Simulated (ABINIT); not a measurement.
Crystal: SnAs.

```
Sn As
1.0
     0.00000    2.84050    2.84050
     2.84050    0.00000    2.84050
     2.84050    2.84050    0.00000
Sn As
1 1
Direct
  0.00000 0.00000 0.00000
  0.50000 0.50000 0.50000
```

```yaml
Program: ABINIT 10.8.3 (patched build)
Task: single point
Functional: PBE
Potentials_or_basis: JTH PAW PBE v2.0
Cutoff: 599 eV
k_mesh: 8 × 8 × 8
Occupations: fermi-dirac, width 0.05 eV
Spin: no spin polarisation
```

On this cell: pressure 4.9 GPa; largest force zero by symmetry; band gap on the k mesh none (metal or under the smearing width).

The same run follows on a disturbed copy (atoms moved at random, drawn with an rms of 0.05 Å):

```
CELL_PARAMETERS angstrom
0.00000 2.84050 2.84050
2.84050 0.00000 2.84050
2.84050 2.84050 0.00000
ATOMIC_POSITIONS crystal
Sn 0.01115 0.00113 0.99703
As 0.50723 0.49538 0.49176
```

Problem. What changes?

Solution. The energy (extrapolated to zero smearing) moves by +1.0 meV/atom; pressure 5.0 GPa; largest force 0.095 eV/Å; band gap on the k mesh none (metal or under the smearing width).

Forces in eV/Å, atoms in the order of the input:
```
Sn  -0.061 -0.051 -0.052
As   0.061  0.051  0.052
```

Of two timed runs behind this (PBE single point; inputs of 2 atoms), the shorter took 43 s of wall time and the longer 6 min, on one thread of Intel Xeon Platinum 8259CL (Skylake/Cascade Lake). Launch command: `abinit run.abi > log 2>&1`. The hosts were shared with other jobs, which can slow a run.
